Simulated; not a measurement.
# Property card for V$_{2}$H

These are results of an electronic-structure code, DFT PBE, scalar-relativistic, plane waves, PAW, not measurements.

Plane waves to 420 eV, a k mesh through Γ of 18×18×10 on the computed 3-atom cell and Gaussian smearing (0.10 eV); no spin polarisation.

The structure is relaxed at this level of theory with its symmetry kept. Whether it is the stable form of this composition wasn't checked.

```
V H
1.0
     2.21722   -1.47620   -0.03219
     2.21722    1.47620   -0.03219
    -0.48901    0.00000    4.42678
V H
2 1
Direct
  0.77026 0.77026 0.73214
  0.22974 0.22974 0.26786
  0.50000 0.50000 0.00000
```

```
Space group                                                       : C2/m (No. 12)
Volume per atom                                                   : 9.64 Å³
Formation energy from the elements' standard states (uncorrected) : -0.143 eV/atom
Kohn–Sham band gap                                                : none (metal)
Density of states at the Fermi level                              : 2.28 states/eV per cell
Löwdin character within 0.5 eV of the Fermi level                 : V 3d 91 %, unprojected 4 %
Bader charges (e)                                                 : V (2 in the cell) 0.33, H (1 in the cell) -0.67
```

A ferromagnetic start lost its moments in a first run, so spin was left out; other magnetic orders weren't tried.

Run times: 3 timed runs behind this took 4.1 to 74 s of wall time each, on one thread (processor not recorded). For example: PBE single point, 74 s. The program was a development build.
